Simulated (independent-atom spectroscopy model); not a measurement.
Ion backscattering of Cd₂TeSe

Material: Cd₂TeSe, density 5.592 g/cm³ (from a DFT-relaxed cell). Calculated for a thin film: kinematic factor at the mean atomic weight, Rutherford cross section in the laboratory frame with L'Ecuyer screening, area = atoms × cross section. Energy loss, isotope splitting and nuclear resonances are left out, resolution is ideal, and atoms about as light as the ion give no peak.

Conditions: 0.2 MeV ¹H ions, scattering angle 150°.

| energy (keV) | assignment | relative intensity | kinematic factor | cross section (b/sr) |
| --- | --- | --- | --- | --- |
| 190.7 | Se | 25.5 | 0.9535 | 41.8 |
| 193.4 | Cd | 100.0 | 0.9671 | 82.0 |
| 194.2 | Te | 58.4 | 0.9710 | 95.8 |

Q: How do the shares of the listed intensity compare with the atomic fractions?

A: Cd: 54.4 % of the intensity, 50.0 % of the atoms; Te: 31.8 % of the intensity, 25.0 % of the atoms; Se: 13.9 % of the intensity, 25.0 % of the atoms. The Rutherford cross section grows roughly as Z².
